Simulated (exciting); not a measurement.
**SmBi: single point with PBE**

SmBi:

```
Bi Sm
1.0
     0.00000    3.18100    3.18100
     3.18100    0.00000    3.18100
     3.18100    3.18100    0.00000
Bi Sm
1 1
Direct
  0.50000 0.50000 0.50000
  0.00000 0.00000 0.00000
```

| Item | Value |
| --- | --- |
| Program | exciting sodium |
| Task | single point |
| Functional | PBE |
| Potentials or basis | all-electron LAPW+lo, shipped species files, valence relativity iora* |
| rgkmax | 9.5 |
| k mesh | 7 × 7 × 7 |
| Occupations | gaussian, width 0.011 eV |
| Spin | collinear spin, ferromagnetic start |
| outputlevel | normal |
| reducebf | 0.5 |
| gmaxvr (cutoff of density and potential) | 14 1/bohr |
| lmaxapw (and lmaxmat) | 10 |
| lmaxvr | 8 |
| nempty | 26 |
| Valence relativity | iora* |
| epsengy | 1e-05 Ha |
| epspot | 1e-05 Ha |
| maxscl | 90 |
| Muffin-tin radii | Bi 2.3, Sm 2.3 bohr |

```yaml
Band_gap_on_the_k_mesh: none (metal or under the smearing width)
Net_moment: 5.53 μB per cell
Site_moments: Bi -0.06; Sm +5.43 μB
All_electrons_inside_the_program's_atomic_spheres: Bi 79.93; Sm 58.97 (radii Bi 2.3, Sm 2.3 bohr)
```

Levels at points of the mesh, in eV from the Fermi level:
Spin up:
| k point | band 15 | band 16 | band 17 | band 18 | band 19 | band 20 | band 21 | band 22 |
| --- | --- | --- | --- | --- | --- | --- | --- | --- |
| (0.00, 0.00, 0.00) | -0.39 | -0.39 | -0.02 | 1.95 | 1.96 | 1.96 | 2.00 | 2.00 |
Spin down:
```
           k point  band 11  band 12  band 13  band 14  band 15  band 16
(0.00, 0.00, 0.00)     1.08     1.08     1.08     2.53     2.53     2.53
```

It took 6.9 min on 1 thread of Arm Neoverse V2, with other jobs on the host, peak memory 0.19 GiB.

Caveat: the magnetic or orbital state may not be the lowest; spin-orbit coupling is left out, which moves the levels of the heavy elements; without U or exact exchange the f levels are misplaced, which can close gaps and shift moments and volumes. The state reached can hang on the start; a lower one may exist.
